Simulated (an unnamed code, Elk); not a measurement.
Do two all-electron codes agree on CdTe?

```yaml
crystal:
  lattice:
    - [0.00000, 3.20500, 3.20500]
    - [3.20500, 0.00000, 3.20500]
    - [3.20500, 3.20500, 0.00000]
  atoms:
    - { symbol: Cd, position: [0.00000, 0.00000, 0.00000] }
    - { symbol: Te, position: [0.75000, 0.75000, 0.75000] }
```

Atom numbers follow the list: Cd1, Te2.

The cell is COD entry 1010539, as deposited and not checked against the literature; nothing was relaxed. It differs from other determinations.

No spin–orbit coupling, which matters for the heavy atoms here.

Methods: DFT, PBE, all-electron LAPW, scalar-relativistic (unnamed code); DFT, PBE, all-electron APW+lo, Dirac cores, scalar-relativistic bands (Elk 11.2.3 with local patches).

For LAPW: a Γ-centred 9×9×9 k mesh, Fermi–Dirac smearing of 0.08 eV, basis error target 1 meV/atom, no spin polarisation. Elk uses a Γ-centred 8×8×8 k mesh, Fermi–Dirac smearing of 0.0816 eV, R·Kmax = 8 on the mean sphere radius, lmax = 10.

Levels are in eV from the valence-band top of each run, named by the unnamed code's filling and matched by band index.

(1) Give the gap or its absence and band levels at some symmetry points as each program finds them.

(2) How closely do the listed levels (all under 8 eV) agree, and where least?

## Answers

(1) Gap: 0.87 eV, direct at Γ.
```json
{"quantity": "band gap (eV)", "unnamed code": "0.873", "Elk": "0.860", "difference": "-0.013"}
{"quantity": "third level below zero at U (-0.375, -0.375, 0.250)", "unnamed code": "-4.361", "Elk": "-4.373", "difference": "-0.012"}
{"quantity": "highest filled level at U (-0.375, -0.375, 0.250)", "unnamed code": "-1.638", "Elk": "-1.641", "difference": "-0.003"}
{"quantity": "lowest empty level at U (-0.375, -0.375, 0.250)", "unnamed code": "2.884", "Elk": "2.882", "difference": "-0.002"}
{"quantity": "third empty level at U (-0.375, -0.375, 0.250)", "unnamed code": "7.420", "Elk": "7.428", "difference": "+0.008"}
{"quantity": "third level below zero at W (-0.500, -0.250, 0.250)", "unnamed code": "-4.338", "Elk": "-4.350", "difference": "-0.012"}
{"quantity": "highest filled level at W (-0.500, -0.250, 0.250)", "unnamed code": "-2.334", "Elk": "-2.337", "difference": "-0.003"}
{"quantity": "lowest empty level at W (-0.500, -0.250, 0.250)", "unnamed code": "4.373", "Elk": "4.361", "difference": "-0.012"}
{"quantity": "third empty level at W (-0.500, -0.250, 0.250)", "unnamed code": "5.611", "Elk": "5.607", "difference": "-0.004"}
{"quantity": "lowest empty level at Γ (0.000, 0.000, 0.000)", "unnamed code": "0.873", "Elk": "0.860", "difference": "-0.013"}
{"quantity": "third empty level at Γ (0.000, 0.000, 0.000)", "unnamed code": "4.598", "Elk": "4.583", "difference": "-0.015"}
```

(2) On average within 8 meV; the largest difference is 15 meV, for the third empty level at Γ (0.000, 0.000, 0.000). Mesh, smearing or basis can differ between the runs, so the differences give a measure of numerical error and don't rank the programs.

Wall time with 2 atoms in the input: unnamed code, 28 s on one thread of Arm Neoverse V2. Time covers all that its run computed. The hosts were shared, and the unnamed code was a development build.
